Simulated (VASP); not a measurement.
# Ti3Pt (Pm-3n) in VASP: single point with PBE

Aim: the single point of Ti3Pt with PBE.

Program: VASP 6.6.1. These are calculated values, not measurements. Logs are shortened: lines on timing, memory, paths and dates and some standing lists are left out, and cuts for length are marked.

## 1. Starting point

It takes space group Pm-3n (No. 223, cubic). Conventional cell: a = 5.026 Å, b = 5.026 Å, c = 5.026 Å, α = 90.00°, β = 90.00°, γ = 90.00°. Ti (site symmetry -4m2) is surrounded by 2 Ti at 2.51 Å and 4 Pt at 2.81 Å. Pt (site symmetry m-3) has 12 Ti at 2.81 Å as nearest neighbours.

The cell comes from a database or a generator and needn't be the stable form of this composition.

## 2. Single point, PBE

File INCAR:

```
  PREC = Accurate
  ENCUT = 520
  EDIFF = 1E-6
  ISMEAR = 0
  SIGMA = 0.1
  LREAL = F
  LASPH = T
  NELM = 100
  ALGO = Normal
  ISIF = 2
  LWAVE = F
  LCHARG = T
  GGA = PE
  LELF = T
  LVHAR = T
  NBANDS = 56
```

File KPOINTS:

```
regular mesh
0
Gamma
  4 4 4
```

File POSCAR:

```
Ti3Pt
1.0
    5.0257640000      0.0000000000      0.0000000000
    0.0000000000      5.0257640000      0.0000000000
    0.0000000000      0.0000000000      5.0257640000
Ti Pt
6 2
Direct
    0.0000000000      0.2500000000      0.5000000000
    0.0000000000      0.7500000000      0.5000000000
    0.2500000000      0.5000000000      0.0000000000
    0.7500000000      0.5000000000      0.0000000000
    0.5000000000      0.0000000000      0.2500000000
    0.5000000000      0.0000000000      0.7500000000
    0.5000000000      0.5000000000      0.5000000000
    0.0000000000      0.0000000000      0.0000000000
```

Potentials or basis: VASP PAW PBE potentials, release 64 (Ti_sv, Pt).

Started as:

```console
> cat potpaw_PBE.64/Ti_sv/POTCAR potpaw_PBE.64/Pt/POTCAR > POTCAR
> mpirun -np 1 vasp_std > vasp.out
```

OUTCAR:

```text
PREC = Accurate
   ENCUT = 520
   EDIFF = 1E-6
   ISMEAR = 0
   LREAL = F
   LASPH = T
   NELM = 100
   ISIF = 2
   GGA = PE

 ion  position               nearest neighbor table
   1  0.000  0.250  0.500-   2 2.51   2 2.51   8 2.81   8 2.81   7 2.81   7 2.81
   2  0.000  0.750  0.500-   1 2.51   1 2.51   8 2.81   8 2.81   7 2.81   7 2.81
   3  0.250  0.500  0.000-   4 2.51   4 2.51   8 2.81   7 2.81   8 2.81   7 2.81
   4  0.750  0.500  0.000-   3 2.51   3 2.51   8 2.81   7 2.81   8 2.81   7 2.81
   5  0.500  0.000  0.250-   6 2.51   6 2.51   8 2.81   7 2.81   7 2.81   8 2.81
   6  0.500  0.000  0.750-   5 2.51   5 2.51   8 2.81   7 2.81   7 2.81   8 2.81
   7  0.500  0.500  0.500-   1 2.81   2 2.81   3 2.81   4 2.81   5 2.81   6 2.81   3 2.81   4 2.81
                             5 2.81   6 2.81   1 2.81   2 2.81
   8  0.000  0.000  0.000-   1 2.81   2 2.81   3 2.81   4 2.81   5 2.81   6 2.81   1 2.81   2 2.81
                             3 2.81   4 2.81   5 2.81   6 2.81

  LATTYP: Found a simple cubic cell.
 ALAT       =     5.0257640000

  Lattice vectors:

 A1 = (   5.0257640000,   0.0000000000,   0.0000000000)
 A2 = (   0.0000000000,   5.0257640000,   0.0000000000)
 A3 = (   0.0000000000,   0.0000000000,   5.0257640000)

Analysis of symmetry for initial positions (statically):
=====================================================================
 Subroutine PRICEL returns:
 Original cell was already a primitive cell.

 Routine SETGRP: Setting up the symmetry group for a
 simple cubic supercell.

 Subroutine GETGRP returns: Found 48 space group operations
 (whereof 24 operations were pure point group operations)
 out of a pool of 48 trial point group operations.

The static configuration has the point symmetry T_h .
 The point group associated with its full space group is O_h .

Analysis of symmetry for dynamics (positions and initial velocities):
=====================================================================
 Subroutine PRICEL returns:
 Original cell was already a primitive cell.

 Routine SETGRP: Setting up the symmetry group for a
 simple cubic supercell.

 Subroutine GETGRP returns: Found 48 space group operations
 (whereof 24 operations were pure point group operations)
 out of a pool of 48 trial point group operations.

The dynamic configuration has the point symmetry T_h .
 The point group associated with its full space group is O_h .

 Subroutine INISYM returns: Found 48 space group operations
 (whereof 24 operations are pure point group operations),
 and found     1 'primitive' translations

----------------------------------------------------------------------------------------

                                     Primitive cell

  volume of cell :     126.9423

  direct lattice vectors                    reciprocal lattice vectors
     5.025764000  0.000000000  0.000000000     0.198974723  0.000000000  0.000000000
     0.000000000  5.025764000  0.000000000     0.000000000  0.198974723  0.000000000
     0.000000000  0.000000000  5.025764000     0.000000000  0.000000000  0.198974723

  length of vectors
     5.025764000  5.025764000  5.025764000     0.198974723  0.198974723  0.198974723

  position of ions in fractional coordinates (direct lattice)
     0.000000000  0.250000000  0.500000000
     0.000000000  0.750000000  0.500000000
     0.250000000  0.500000000  0.000000000
     0.750000000  0.500000000  0.000000000
     0.500000000  0.000000000  0.250000000
     0.500000000  0.000000000  0.750000000
     0.500000000  0.500000000  0.500000000
     0.000000000  0.000000000  0.000000000

  ion indices of the primitive-cell ions
   primitive index   ion index
                 1           1
                 2           2
                 3           3
                 4           4
                 5           5
                 6           6
                 7           7
                 8           8

----------------------------------------------------------------------------------------

 KPOINTS: regular mesh

Automatic generation of k-mesh.
 Grid dimensions read from file:
 generate k-points for:    4    4    4

 Generating k-lattice:

  Cartesian coordinates                     Fractional coordinates (reciprocal lattice)
     0.049743681  0.000000000  0.000000000     0.250000000  0.000000000  0.000000000
     0.000000000  0.049743681  0.000000000     0.000000000  0.250000000  0.000000000
     0.000000000  0.000000000  0.049743681     0.000000000  0.000000000  0.250000000

  Length of vectors
     0.049743681  0.049743681  0.049743681

  Shift w.r.t. Gamma in fractional coordinates (k-lattice)
     0.000000000  0.000000000  0.000000000

 Subroutine IBZKPT returns following result:
 ===========================================

 Found     10 irreducible k-points:

 Following reciprocal coordinates:
            Coordinates               Weight
  0.000000  0.000000  0.000000      1.000000
  0.250000  0.000000  0.000000      6.000000
  0.500000  0.000000  0.000000      3.000000
  0.250000  0.250000  0.000000     12.000000
  0.500000  0.250000  0.000000     12.000000
  0.500000  0.500000  0.000000      3.000000
  0.250000  0.250000  0.250000      8.000000
  0.500000  0.250000  0.250000     12.000000
  0.500000  0.500000  0.250000      6.000000
  0.500000  0.500000  0.500000      1.000000
   k-points           NKPTS =     10   k-points in BZ     NKDIM =     10   number of bands    NBANDS=     56
   number of dos      NEDOS =    301   number of ions     NIONS =      8
   total plane-waves  NPLWV =  64000
   dimension x,y,z NGX =    40 NGY =   40 NGZ =   40
   dimension x,y,z NGXF=    80 NGYF=   80 NGZF=   80
   ions per type =               6   2
   NGX,Y,Z   is equivalent  to a cutoff of  13.23, 13.23, 13.23 a.u.
   NGXF,Y,Z  is equivalent  to a cutoff of  26.46, 26.46, 26.46 a.u.
 SYSTEM =  unknown system
   PREC   = accura    normal or accurate (medium, high low for compatibility)
   ISTART =      0    job   : 0-new  1-cont  2-samecut
   ICHARG =      2    charge: 1-file 2-atom 10-const
   ISPIN  =      1    spin polarized calculation?
   LNONCOLLINEAR =      F non collinear calculations
   LSORBIT =      F    spin-orbit coupling
   LASPH  =      T    aspherical Exc in radial PAW
   ENCUT  =  520.0 eV  38.22 Ry    6.18 a.u.   9.34  9.34  9.34*2*pi/ulx,y,z
   NELM   =    100;   NELMIN=  2; NELMDL= -5     # of ELM steps
   EDIFF  = 0.1E-05   stopping-criterion for ELM
   LREAL  =      F    real-space projection
   EDIFFG = 0.1E-04   stopping-criterion for IOM
   NSW    =      0    number of steps for IOM
   IBRION =     -1    ionic relax: 0-MD 1-quasi-New 2-CG
   NFREE  =      0    steps in history (QN), initial steepest desc. (CG)
   ISIF   =      2    stress and relaxation
   ISYM   =      2    0-nonsym 1-usesym 2-fastsym
   POTIM  = 0.5000    time-step for ionic-motion
   TEBEG  =    0.0;   TEEND  =   0.0 temperature during run
   PSTRESS=    0.0 pullay stress
   NELECT =      92.0000    total number of electrons
   NUPDOWN=      -1.0000    fix difference up-down
   EMIN   =  10.00;   EMAX   =-10.00  energy-range for DOS
   EFERMI =   0.00;   METHOD = LEGACY
   ISMEAR =     0;   SIGMA  =   0.10  broadening in eV -4-tet -1-fermi 0-gaus
   EFERMI_NEDOS =   21; number of points for ismear=-14 and -15
   IALGO  =     38    algorithm
   IMIX   =      4    mixing-type and parameters
     AMIX     =   0.40;   BMIX     =  1.00
     AMIX_MAG =   1.60;   BMIX_MAG =  1.00
  volume/ion in A,a.u.               =      15.87       107.08
  Fermi-wavevector in a.u.,A,eV,Ry     =   1.470512  2.778865 29.421328  2.162407
  Thomas-Fermi vector in A             =   2.585760
   LORBIT       =      0    0 simple, 1 ext, 2 COOP (PROOUT), +10 PAW based schemes
   GGA     = PE    functional components
   LHFCALC =     F    Hartree Fock is set to
   AEXX    =    0.0000 exact exchange contribution
   IVDW    =     0    specifies the selected vdW correction
   LEPSILON=     F    determine dielectric tensor
   LRPA    =     F    only Hartree local field effects (RPA)
 non-spin polarized calculation
 Gauss-broadening in eV      SIGMA  =   0.10
  energy-cutoff  :      520.00
  volume of cell :      126.94
 maximum number of plane-waves:      3450
 NGX is ok and might be reduce to    40
   NGX = 19   NGY = 19   NGZ = 19

 number of electron      91.9999999 magnetization

 Free energy of the ion-electron system (eV)
  ---------------------------------------------------
  ext. energy  EPLUGINS =         0.00000000
  ---------------------------------------------------
  free energy    TOTEN  =       -64.42066890 eV

  energy without entropy =      -64.36978571  energy(sigma->0) =      -64.39522731

 E-fermi :   9.4318     XC(G=0): -12.2407

 val. band max:        9.3920888844   @ k =   0.5000   0.2500   0.2500
 cond. band min:       9.4362132848   @ k =   0.5000   0.5000   0.5000
 fundamental gap:      0.0441244004
 Fermi energy:         9.4317540310

 k-point     1 :       0.0000    0.0000    0.0000
  band No.  band energies     occupation
      1     -47.1097      2.00000
      2     -47.0474      2.00000
      3     -47.0474      2.00000
      4     -46.8716      2.00000
      5     -46.8716      2.00000
      6     -46.8716      2.00000
[... 48 lines left out ...]
     55      11.9130      0.00000
     56      11.9130      0.00000

 k-point     2 :       0.2500    0.0000    0.0000
  band No.  band energies     occupation
      1     -47.0959      2.00000
      2     -47.0542      2.00000
      3     -47.0268      2.00000
      4     -46.9001      2.00000
      5     -46.8716      2.00000
      6     -46.8716      2.00000
[... 48 lines left out ...]
     55      12.0025      0.00000
     56      12.0026      0.00000
[... 411 lines left out ...]
     55      11.3302      0.00000
     56      11.3878      0.00000

 k-point    10 :       0.5000    0.5000    0.5000
  band No.  band energies     occupation
      1     -46.9708      2.00000
      2     -46.9708      2.00000
      3     -46.9708      2.00000
      4     -46.9708      2.00000
      5     -46.9708      2.00000
      6     -46.9708      2.00000
[... 48 lines left out ...]
     55      11.7679      0.00000
     56      11.7679      0.00000

------------------------ aborting loop because EDIFF is reached ----------------------------------------

  FORCE on cell =-STRESS in cart. coord.  units (eV):
  Direction    XX          YY          ZZ          XY          YZ          ZX
  --------------------------------------------------------------------------------------
  -------------------------------------------------------------------------------------
  Total        1.1298506      1.1298506      1.1298506      0.0000000      0.0000000      0.0000000
  in kB       14.2601907     14.2601907     14.2601907      0.0000000      0.0000000      0.0000000
  external PRESSURE =      14.2601907 kB  Pullay stress =       0.0000000 kB

 VOLUME and BASIS-vectors are now :
 -----------------------------------------------------------------------------
  energy-cutoff  :      520.00
  volume of cell :      126.94
      direct lattice vectors                 reciprocal lattice vectors
     5.025764000  0.000000000  0.000000000     0.198974723  0.000000000  0.000000000
     0.000000000  5.025764000  0.000000000     0.000000000  0.198974723  0.000000000
     0.000000000  0.000000000  5.025764000     0.000000000  0.000000000  0.198974723

 POSITION                                       TOTAL-FORCE (eV/Angst)
 -----------------------------------------------------------------------------------
      0.00000      1.25644      2.51288         0.000000      0.000000     -0.000000
      0.00000      3.76932      2.51288        -0.000000     -0.000000      0.000000
      1.25644      2.51288      0.00000        -0.000000      0.000000      0.000000
      3.76932      2.51288      0.00000         0.000000     -0.000000      0.000000
      2.51288      0.00000      1.25644         0.000000      0.000000     -0.000000
      2.51288      0.00000      3.76932        -0.000000      0.000000     -0.000000
      2.51288      2.51288      2.51288        -0.000000      0.000000     -0.000000
      0.00000      0.00000      0.00000        -0.000000      0.000000     -0.000000
 -----------------------------------------------------------------------------------
    total drift:                                0.000000      0.000000     -0.000000

  FREE ENERGIE OF THE ION-ELECTRON SYSTEM (eV)
  ---------------------------------------------------
  free  energy   TOTEN  =       -64.4206688975 eV

  energy  without entropy=      -64.3697857143  energy(sigma->0) =      -64.39522731
```

Run time: 38 s. Hardware: 1 thread of Intel Xeon 6975P-C (Granite Rapids), shared host; peak memory 0.26 GiB.

Results:

```
Free energy            : -64.4207 eV
Pressure               : 1.4 GPa
Band gap on the k mesh : none (metal or under the smearing width)
```

The run has no spin-orbit coupling, so splittings on Pt are missing.
